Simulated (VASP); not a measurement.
# Mn3AgN (Pm-3m) in VASP: a series of runs, part 2 of 2

VASP 6.6.1. The steps go on from the part before.

## (3) Relaxation of cell and atoms, LDA, collinear spin, ferromagnetic start, target pressure 2 GPa, at which the enthalpy is minimised

INCAR reads:

```
PREC = Accurate
ENCUT = 600
EDIFF = 1E-6
ISMEAR = -1
SIGMA = 0.05
LREAL = False
LASPH = True
NELM = 150
ALGO = Fast
ISIF = 3
LWAVE = False
LCHARG = False
ISPIN = 2
MAGMOM = 0 4 4 4 0
LORBIT = 11
LMAXMIX = 4
GGA = CA
IBRION = 2
NSW = 40
EDIFFG = -0.01
PSTRESS = 20
```

KPOINTS reads:

```
Automatic mesh
0
Gamma
  5 5 5
```

POSCAR reads:

```
Mn3AgN
1.0
    4.0195000000      0.0000000000      0.0000000000
    0.0000000000      4.0195000000      0.0000000000
    0.0000000000      0.0000000000      4.0195000000
Ag Mn N
1 3 1
Direct
    0.0000000000      0.0000000000      0.0000000000
    0.5000000000      0.5000000000      0.0000000000
    0.5000000000      0.0000000000      0.5000000000
    0.0000000000      0.5000000000      0.5000000000
    0.5000000000      0.5000000000      0.5000000000
```

Potentials or basis: VASP PAW LDA potentials, release 64 (Ag, Mn_pv, N).

The run is started by

```
cat potpaw_LDA.64/Ag/POTCAR potpaw_LDA.64/Mn_pv/POTCAR potpaw_LDA.64/N/POTCAR > POTCAR
mpirun -np 1 vasp_std > vasp.out
```

OUTCAR:

```text
PREC = Accurate
   ENCUT = 600
   EDIFF = 1E-6
   ISMEAR = -1
   LREAL = False
   LASPH = True
   NELM = 150
   ISIF = 3
   ISPIN = 2
   LORBIT = 11
   GGA = CA
   IBRION = 2
   NSW = 40
   EDIFFG = -0.01
   PSTRESS = 20

 ion  position               nearest neighbor table
   1  0.000  0.000  0.000-   2 2.84   3 2.84   4 2.84   3 2.84   4 2.84   2 2.84   4 2.84   4 2.84
                             2 2.84   3 2.84   3 2.84   2 2.84
   2  0.500  0.500  0.000-   5 2.01   5 2.01   4 2.84   1 2.84   3 2.84   4 2.84   3 2.84   1 2.84
                             3 2.84   3 2.84   1 2.84   4 2.84   4 2.84   1 2.84
   3  0.500  0.000  0.500-   5 2.01   5 2.01   4 2.84   1 2.84   1 2.84   2 2.84   2 2.84   4 2.84
                             2 2.84   2 2.84   1 2.84   4 2.84   1 2.84   4 2.84
   4  0.000  0.500  0.500-   5 2.01   5 2.01   3 2.84   1 2.84   1 2.84   2 2.84   1 2.84   3 2.84
                             1 2.84   2 2.84   3 2.84   2 2.84   2 2.84   3 2.84
   5  0.500  0.500  0.500-   2 2.01   3 2.01   4 2.01   2 2.01   3 2.01   4 2.01

  LATTYP: Found a simple cubic cell.
 ALAT       =     4.0195000000

  Lattice vectors:

 A1 = (   4.0195000000,   0.0000000000,   0.0000000000)
 A2 = (   0.0000000000,   4.0195000000,   0.0000000000)
 A3 = (   0.0000000000,   0.0000000000,   4.0195000000)

Analysis of symmetry for initial positions (statically):
=====================================================================
 Subroutine PRICEL returns:
 Original cell was already a primitive cell.
[... 185 lines left out ...]
 fundamental gap:      0.0867415635
 Fermi energy:         7.9135748271

 spin component 1

 k-point     1 :       0.0000    0.0000    0.0000
  band No.  band energies     occupation
      1     -41.1493      1.00000
      2     -41.1493      1.00000
      3     -41.1493      1.00000
      4     -40.9992      1.00000
      5     -40.9992      1.00000
      6     -40.9992      1.00000
[... 1083 lines left out ...]
--------------------------------------- Ionic step        7  -------------------------------------------

 number of electron      55.0000029 magnetization       0.0000611

 Free energy of the ion-electron system (eV)
  ---------------------------------------------------
  ext. energy  EPLUGINS =         0.00000000
  ---------------------------------------------------
  free energy    TOTEN  =       -43.44830632 eV

  energy without entropy =      -43.39309945  energy(sigma->0) =      -43.42070288

 E-fermi :  10.7053     XC(G=0): -14.1589

 val. band max:       10.6808671510   @ k =   0.0000   0.0000   0.0000
 cond. band min:      10.7712851721   @ k =   0.4000   0.4000   0.0000
 fundamental gap:      0.0904180212
 Fermi energy:        10.7052915516

 spin component 1

 k-point     1 :       0.0000    0.0000    0.0000
  band No.  band energies     occupation
      1     -37.3126      1.00000
      2     -37.3126      1.00000
      3     -37.3126      1.00000
      4     -36.9382      1.00000
      5     -36.9382      1.00000
      6     -36.9382      1.00000
[... 868 lines left out ...]
  energy  without entropy=      -43.3930994510  energy(sigma->0) =      -43.42070288

  enthalpy is  TOTEN    =       -42.8042872866 eV   P V=        0.6440190286

 reached required accuracy - stopping structural energy minimisation

 total charge

# of ion       s       p       d       tot
------------------------------------------
    1        0.564   0.602   9.058  10.224
    2        0.346   6.401   5.277  12.024
    3        0.346   6.401   5.277  12.024
    4        0.346   6.401   5.277  12.024
    5        1.246   2.550   0.000   3.796
--------------------------------------------------
tot          2.849  22.355  24.888  50.092

 magnetization (x)

# of ion       s       p       d       tot
------------------------------------------
    1       -0.000  -0.000   0.000   0.000
    2        0.000   0.000   0.000   0.000
    3        0.000   0.000   0.000   0.000
    4        0.000   0.000   0.000   0.000
    5       -0.000  -0.000   0.000  -0.000
--------------------------------------------------
tot         -0.000  -0.000   0.000   0.000
```

CONTCAR:

```text
Mn3AgN
   1.00000000000000
     3.7227147675269063    0.0000000000000000    0.0000000000000000
     0.0000000000000000    3.7227147675269063    0.0000000000000000
     0.0000000000000000    0.0000000000000000    3.7227147675269063
  Ag              Mn              N
     1     3     1
Direct
     0.0000000000000000    0.0000000000000000    0.0000000000000000
     0.5000000000000000    0.5000000000000000    0.0000000000000000
     0.5000000000000000    0.0000000000000000    0.5000000000000000
     0.0000000000000000    0.5000000000000000    0.5000000000000000
     0.5000000000000000    0.5000000000000000    0.5000000000000000

  0.00000000E+00  0.00000000E+00  0.00000000E+00
  0.00000000E+00  0.00000000E+00  0.00000000E+00
  0.00000000E+00  0.00000000E+00  0.00000000E+00
  0.00000000E+00  0.00000000E+00  0.00000000E+00
  0.00000000E+00  0.00000000E+00  0.00000000E+00
```

Run time: 2.4 min. Hardware: 1 thread of AMD EPYC 9R45 (Zen 5), shared host; peak memory 0.18 GiB.

What came out:

```
Free energy                                            : -43.4483 eV
Relaxed volume                                         : 10.32 Å³/atom
Relaxed cell                                           : a = 3.723 Å, b = 3.723 Å, c = 3.723 Å, α = 90.00°, β = 90.00°, γ = 90.00°
Space group after relaxing (to 0.05 Å)                 : Pm-3m (No. 221)
Energy change on relaxing (the enthalpy is what falls) : -193.7 meV/atom
Ionic steps                                            : 7
Pressure after relaxing                                : 2.0 GPa
Band gap on the k mesh                                 : none (metal or under the smearing width)
Net moment                                             : 0.00 μB per cell
Valence electrons inside the program's atomic spheres  : Ag 10.22; Mn 12.02; N 3.80
```

Step by step:
```tsv
step	energy change (eV)	largest force (eV/Å)	pressure (GPa)	volume (Å³)
1	0.0000	0.0000	-19.08	64.94
2	-0.9119	0.0000	11.03	50.16
3	-0.9700	0.0000	-1.12	52.16
4	-0.9691	0.0000	1.80	51.63
5	-0.9653	0.0000	3.12	51.38
6	-0.9708	0.0000	0.13	51.91
7	-0.9687	0.0000	2.01	51.59
```

Final structure:
```cif
data_structure
_symmetry_space_group_name_H-M 'P 1'
_symmetry_Int_Tables_number 1
_cell_length_a 3.7227
_cell_length_b 3.7227
_cell_length_c 3.7227
_cell_angle_alpha 90.000
_cell_angle_beta 90.000
_cell_angle_gamma 90.000
_cell_volume 51.59
loop_
_atom_site_label
_atom_site_type_symbol
_atom_site_fract_x
_atom_site_fract_y
_atom_site_fract_z
_atom_site_occupancy
Ag1 Ag 0.00000 0.00000 0.00000 1
Mn1 Mn 0.50000 0.50000 0.00000 1
Mn2 Mn 0.50000 0.00000 0.50000 1
Mn3 Mn 0.00000 0.50000 0.50000 1
N1 N 0.50000 0.50000 0.50000 1
```

Caveat: the starting moments collapsed, and a magnetic state may lie lower; the cell is relaxed towards a set pressure, so the enthalpy falls and the energy may rise; the volume moved by over 15 % at a fixed basis, so the end points are rough. Zero-point motion and thermal expansion aren't in these numbers.

## (4) Relaxation of cell and atoms, LDA, collinear spin, ferromagnetic start, target pressure 5 GPa, at which the enthalpy is minimised

INCAR: that of step 3 with these lines changed.

```diff
@@ -20,2 +20,2 @@
 EDIFFG = -0.01
-PSTRESS = 20
+PSTRESS = 50
```

KPOINTS is that of step 3.

POSCAR is that of step 3.

The run is started by

```
cat potpaw_LDA.64/Ag/POTCAR potpaw_LDA.64/Mn_pv/POTCAR potpaw_LDA.64/N/POTCAR > POTCAR
mpirun -np 1 vasp_std > vasp.out
```

It took 2.4 min on 1 thread of AMD EPYC 9R45 (Zen 5), shared host; peak memory 0.18 GiB.

Results (log left out):

```
Free energy                                            : -43.4375 eV
Relaxed volume                                         : 10.22 Å³/atom
Relaxed cell                                           : a = 3.711 Å, b = 3.711 Å, c = 3.711 Å, α = 90.00°, β = 90.00°, γ = 90.00°
Space group after relaxing (to 0.05 Å)                 : Pm-3m (No. 221)
Energy change on relaxing (the enthalpy is what falls) : -191.6 meV/atom
Ionic steps                                            : 7
Pressure after relaxing                                : 5.0 GPa
Band gap on the k mesh                                 : none (metal or under the smearing width)
Net moment                                             : 0.00 μB per cell
Valence electrons inside the program's atomic spheres  : Ag 10.24; Mn 12.05; N 3.80
```

Step by step:
| step | energy change (eV) | largest force (eV/Å) | pressure (GPa) | volume (Å³) |
| --- | --- | --- | --- | --- |
| 1 | 0.0000 | 0.0000 | -19.08 | 64.94 |
| 2 | -0.6986 | 0.0000 | 25.45 | 48.26 |
| 3 | -0.9698 | 0.0000 | 1.34 | 51.70 |
| 4 | -0.9592 | 0.0000 | 4.74 | 51.13 |
| 5 | -0.9505 | 0.0000 | 6.19 | 50.88 |
| 6 | -0.9661 | 0.0000 | 2.97 | 51.42 |
| 7 | -0.9579 | 0.0000 | 5.01 | 51.09 |

Final structure:
```cif
data_structure
_symmetry_space_group_name_H-M 'P 1'
_symmetry_Int_Tables_number 1
_cell_length_a 3.7107
_cell_length_b 3.7107
_cell_length_c 3.7107
_cell_angle_alpha 90.000
_cell_angle_beta 90.000
_cell_angle_gamma 90.000
_cell_volume 51.09
loop_
_atom_site_label
_atom_site_type_symbol
_atom_site_fract_x
_atom_site_fract_y
_atom_site_fract_z
_atom_site_occupancy
Ag1 Ag 0.00000 0.00000 0.00000 1
Mn1 Mn 0.50000 0.50000 0.00000 1
Mn2 Mn 0.50000 0.00000 0.50000 1
Mn3 Mn 0.00000 0.50000 0.50000 1
N1 N 0.50000 0.50000 0.50000 1
```

Levels at points of the mesh, in eV from the Fermi level:
Spin up:
```tsv
k point	band 23	band 24	band 25	band 26	band 27	band 28	band 29	band 30	band 31	band 32
(0.00, 0.00, 0.00)	-1.12	-1.12	-0.02	-0.02	0.37	0.37	0.37	1.12	1.18	1.18
```
Spin down:
| k point | band 25 | band 26 | band 27 | band 28 | band 29 | band 30 |
| --- | --- | --- | --- | --- | --- | --- |
| (0.00, 0.00, 0.00) | -0.02 | -0.02 | 0.37 | 0.37 | 0.37 | 1.12 |

Caveat: the starting moments collapsed, and a magnetic state may lie lower; the cell is relaxed towards a set pressure, so the enthalpy falls and the energy may rise; the volume moved by over 15 % at a fixed basis, so the end points are rough. LDA usually gives volumes a few per cent too small.

## (5) Relaxation of cell and atoms, LDA, collinear spin, ferromagnetic start, target pressure 10 GPa, at which the enthalpy is minimised

INCAR: that of step 4 with these lines changed.

```diff
@@ -20,2 +20,2 @@
 EDIFFG = -0.01
-PSTRESS = 50
+PSTRESS = 100
```

KPOINTS is that of step 4.

POSCAR is that of step 4.

The run is started by

```
cat potpaw_LDA.64/Ag/POTCAR potpaw_LDA.64/Mn_pv/POTCAR potpaw_LDA.64/N/POTCAR > POTCAR
mpirun -np 1 vasp_std > vasp.out
```

It took 2.3 min on 1 thread of AMD EPYC 9R45 (Zen 5), shared host; peak memory 0.18 GiB.

The run converged. Its results:

| Property | Result |
| --- | --- |
| Free energy | -43.4014 eV |
| Relaxed volume | 10.06 Å³/atom |
| Relaxed cell | a = 3.692 Å, b = 3.692 Å, c = 3.692 Å, α = 90.00°, β = 90.00°, γ = 90.00° |
| Space group after relaxing (to 0.05 Å) | Pm-3m (No. 221) |
| Energy change on relaxing (the enthalpy is what falls) | -184.4 meV/atom |
| Ionic steps | 7 |
| Pressure after relaxing | 10.0 GPa |
| Band gap on the k mesh | none (metal or under the smearing width) |
| Net moment | 0.00 μB per cell |
| Valence electrons inside the program's atomic spheres | Ag 10.27; Mn 12.08; N 3.82 |

The path:
| step | energy change (eV) | largest force (eV/Å) | pressure (GPa) | volume (Å³) |
| --- | --- | --- | --- | --- |
| 1 | 0.0000 | 0.0000 | -19.08 | 64.94 |
| 2 | 0.0630 | 0.0000 | 56.07 | 45.21 |
| 3 | -0.9511 | 0.0000 | 6.19 | 50.90 |
| 4 | -0.9267 | 0.0000 | 9.47 | 50.40 |
| 5 | -0.9095 | 0.0000 | 11.27 | 50.13 |
| 6 | -0.9416 | 0.0000 | 7.59 | 50.68 |
| 7 | -0.9218 | 0.0000 | 10.02 | 50.32 |

Final structure:
```
CELL_PARAMETERS angstrom
3.69177 0.00000 0.00000
0.00000 3.69177 0.00000
0.00000 0.00000 3.69177
ATOMIC_POSITIONS crystal
Ag 0.00000 0.00000 0.00000
Mn 0.50000 0.50000 0.00000
Mn 0.50000 0.00000 0.50000
Mn 0.00000 0.50000 0.50000
N 0.50000 0.50000 0.50000
```

Levels at points of the mesh, in eV from the Fermi level:
Spin up:
```csv
k point,band 25,band 26,band 27,band 28,band 29,band 30
"(0.00, 0.00, 0.00)",-0.02,-0.02,0.39,0.39,0.39,1.14
```
Spin down:
```tsv
k point	band 25	band 26	band 27	band 28	band 29	band 30
(0.00, 0.00, 0.00)	-0.02	-0.02	0.39	0.39	0.39	1.14
```

Caveat: the starting moments collapsed, and a magnetic state may lie lower; the cell is relaxed towards a set pressure, so the enthalpy falls and the energy may rise; the volume moved by over 15 % at a fixed basis, so the end points are rough. Zero-point motion and thermal expansion aren't in these numbers.

## (6) Relaxation of cell and atoms, LDA, collinear spin, ferromagnetic start, target pressure 20 GPa, at which the enthalpy is minimised

INCAR: that of step 5 with these lines changed.

```diff
@@ -20,2 +20,2 @@
 EDIFFG = -0.01
-PSTRESS = 100
+PSTRESS = 200
```

KPOINTS is that of step 5.

POSCAR is that of step 5.

Potentials or basis: VASP PAW LDA potentials, release 64 (Ag, Mn_pv, N).

The run is started by

```
cat potpaw_LDA.64/Ag/POTCAR potpaw_LDA.64/Mn_pv/POTCAR potpaw_LDA.64/N/POTCAR > POTCAR
mpirun -np 1 vasp_std > vasp.out
```

Run time: 2.3 min. Hardware: 1 thread of AMD EPYC 9R45 (Zen 5), shared host; peak memory 0.18 GiB.

Results (log left out):

```yaml
Free_energy: -43.2728 eV
Relaxed_volume: 9.79 Å³/atom
Relaxed_cell: a = 3.658 Å, b = 3.658 Å, c = 3.658 Å, α = 90.00°, β = 90.00°, γ = 90.00°
Space_group_after_relaxing_to_0.05_Å: Pm-3m (No. 221)
Energy_change_on_relaxing_the_enthalpy_is_what_falls: -158.6 meV/atom
Ionic_steps: 7
Pressure_after_relaxing: 19.9 GPa
Band_gap_on_the_k_mesh: none (metal or under the smearing width)
Net_moment: 0.00 μB per cell
Valence_electrons_inside_the_program's_atomic_spheres: Ag 10.32; Mn 12.15; N 3.85
```

The path:
```
step  energy change (eV)  largest force (eV/Å)  pressure (GPa)  volume (Å³)
   1              0.0000                0.0000          -19.08        64.94
   2              3.5787                0.0000          150.94        39.48
   3             -0.8812                0.0000           13.80        49.77
   4             -0.8189                0.0000           18.34        49.15
   5             -0.7841                0.0000           20.61        48.86
   6             -0.8137                0.0000           18.84        49.10
   7             -0.7932                0.0000           19.95        48.93
```

Final structure:
```yaml
crystal:
  lattice:
    - [3.65761, 0.00000, 0.00000]
    - [0.00000, 3.65761, 0.00000]
    - [0.00000, 0.00000, 3.65761]
  atoms:
    - { symbol: Ag, position: [0.00000, 0.00000, 0.00000] }
    - { symbol: Mn, position: [0.50000, 0.50000, 0.00000] }
    - { symbol: Mn, position: [0.50000, 0.00000, 0.50000] }
    - { symbol: Mn, position: [0.00000, 0.50000, 0.50000] }
    - { symbol: N, position: [0.50000, 0.50000, 0.50000] }
```

Levels at points of the mesh, in eV from the Fermi level:
Spin up:
```csv
k point,band 24,band 25,band 26,band 27,band 28,band 29,band 30,band 31
"(0.00, 0.00, 0.00)",-1.16,-0.02,-0.02,0.42,0.42,0.42,1.19,1.25
```
Spin down:
```
           k point  band 24  band 25  band 26  band 27  band 28  band 29  band 30  band 31
(0.00, 0.00, 0.00)    -1.16    -0.02    -0.02     0.42     0.42     0.42     1.19     1.25
```

Caveat: the starting moments collapsed, and a magnetic state may lie lower; the cell is relaxed towards a set pressure, so the enthalpy falls and the energy may rise; the volume moved by over 15 % at a fixed basis, so the end points are rough.

## (7) The reference run

An earlier run on the cell as given: functional PBE; potentials or basis VASP PAW PBE potentials, release 64 (Ag, Mn_pv, N); cutoff 520 eV; k mesh 7 × 7 × 7; occupations fermi-dirac, width 0.05 eV; collinear spin, ferromagnetic start; starting moments [0.0, 4.0, 4.0, 4.0, 0.0] μB.

* Pressure: -2.3 GPa
* Band gap on the k mesh: none (metal or under the smearing width)
* Net moment: 10.03 μB per cell
* Site moments: Ag +0.01; Mn +3.30; N -0.08 μB
* Valence electrons inside the program's atomic spheres: Ag 9.97; Mn 11.59; N 3.72
